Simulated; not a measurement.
# ThRh2Si2 in the ThCr2Si2-type structure

**What was measured.** A cell as deposited of tetragonal ThRh2Si2 (space group I4/mmm), temperature not stated, from the Crystallography Open Database (1984), has a, c = 4.089, 10.018 Å and 16.75 Å³/atom.

Level of theory: DFT, PBE, scalar-relativistic, no spin polarisation; plane waves to 420 eV with PAW datasets, 10×10×10 k-mesh, Gaussian smearing of 0.05 eV; PAW files: the program's generated set soft_2.

Space group I4/mmm (No. 139). a = 4.116 Å, b = 4.116 Å, c = 10.166 Å, α = 90.00°, β = 90.00°, γ = 90.00°
```csv
atom,site,symmetry,x,y,z
Th,2a,4/mmm,0.0000,0.0000,0.0000
Rh,4d,-4m2,0.0000,0.5000,0.2500
Si,4e,4mm,0.0000,0.0000,0.3787
```

The start was a prototype's sites filled with these elements; the Crystallography Open Database holds the compound in this structure.

The cell above was scaled in volume, and shape and atoms were relaxed at each volume within its symmetry. Energies are counted from the cell above.

Cell and atoms are those of this level's equilibrium.

```tsv
V (Å³/atom)	ΔE (meV/atom)	P from the stress (GPa)
16.277	30.27	10.83
16.536	15.52	7.53
16.880	3.71	3.54
17.225	0.00	-0.01
17.569	3.50	-3.18
17.913	13.43	-6.00
18.430	38.87	-9.65
18.947	75.04	-12.68
```

Q: Do the energies and the pressures agree? Compare −ΔE/ΔV between neighbouring points (1 meV/Å³ = 0.1602 GPa) with the mean of their pressures.

A: 
```tsv
interval (Å³/atom)	−ΔE/ΔV (GPa)	mean P (GPa)
16.28 to 16.54	9.2	9.2
16.54 to 16.88	5.5	5.5
16.88 to 17.22	1.7	1.8
17.22 to 17.57	-1.6	-1.6
17.57 to 17.91	-4.6	-4.6
17.91 to 18.43	-7.9	-7.8
18.43 to 18.95	-11.2	-11.2
```
They differ by 0.06 GPa at most.

Q: What do the two routes give for V0, B0 and B0′?

A: A third-order Birch–Murnaghan fit of the energies: V0 = 17.22 Å³/atom, B0 = 168 GPa, B0′ = 4.8. A polynomial of P in ln V, with B = −dP/d ln V at P = 0: V0 = 17.22 Å³/atom, B0 = 168 GPa, B0′ = 4.8.

B0·V0 = 167.6 GPa × 17.22 Å³ = 18.02 eV/atom sets the scale: near the minimum ΔE ≈ ½ B0 V0 x², with x = V/V0 − 1, and a pressure of 1.7 GPa squeezes the volume by about 1 %. At the ends of the curve: x = −5.5 % predicts 27.1 meV/atom and the run gives 30.3; x = +10.0 % predicts 90.3 meV/atom and the run gives 75.0. Compression costs more and expansion less than the parabola says, since the crystal stiffens as it shrinks; B0′ measures that.

**Comparison.** The computed cell (4.116, 10.166 Å, 17.22 Å³/atom) differs from the database's by +2.8 % in volume, about +0.9 % in length. The axes miss by +0.7 %, +1.5 %. PBE usually overestimates volumes by a few per cent. Spin–orbit coupling, left out, also moves the volume of such heavy elements' compounds.

Spin–orbit coupling, which matters for such heavy elements, is left out. The run is a metal.

Wall time of the runs with 5 atoms in the input, where recorded: PBE fixed-volume relaxation (7 runs), 21 to 27 s each; PBE single point, 37 s. They ran on 4 threads of Arm Neoverse V1. Launch command: `dft run input.yaml --threads 4 --pin off --max-ram 8192MiB --backend cpu --events-out ev --progress --plain --runs-dir out`. The times give a sense of scale, and aren't a controlled comparison. The hosts were shared, and the program was a development build.
